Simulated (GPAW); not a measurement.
# NbB2: single point with PBE

NbB2:

```
CELL_PARAMETERS angstrom
3.08600 0.00000 0.00000
-1.54300 2.67255 0.00000
0.00000 0.00000 3.30600
ATOMIC_POSITIONS crystal
Nb 0.00000 0.00000 0.00000
B 0.66667 0.33333 0.50000
B 0.33333 0.66667 0.50000
```

| Item | Value |
| --- | --- |
| Program | GPAW 26.7.0 |
| Task | single point |
| Functional | PBE |
| Potentials or basis | GPAW PAW data sets (gpaw-data 1.2.1) |
| Cutoff | 800 eV |
| Basis | pw |
| k mesh | 10 × 10 × 8 |
| Occupations | gaussian, width 0.03 eV |
| Spin | no spin polarisation |
| Maxiter | 150 |

* Pressure: 5.1 GPa
* Band gap on the k mesh: none (metal or under the smearing width)

Stress tensor (GPa, compression positive):
```
5.57 0.00 0.00
0.00 5.57 0.00
0.00 0.00 4.24
```

Levels at points of the mesh, in eV from the Fermi level:
```tsv
k point	band 6	band 7	band 8	band 9	band 10	band 11	band 12	band 13
(0.00, 0.00, 0.00)	-4.29	-4.29	-4.27	-3.14	1.33	1.33	3.21	3.21
(0.00, 0.00, 0.50)	-8.58	-1.93	-1.93	-1.71	-1.71	-1.12	-1.12	0.68
(0.50, 0.50, 0.00)	-9.81	-5.21	-4.44	-4.22	0.39	1.79	2.67	3.27
(0.50, 0.50, 0.50)	-8.18	-6.24	-5.79	-3.37	2.21	3.04	3.67	5.15
```

It took 34 s on 1 thread of Arm Neoverse V2, on a shared host, peak memory 0.19 GiB.
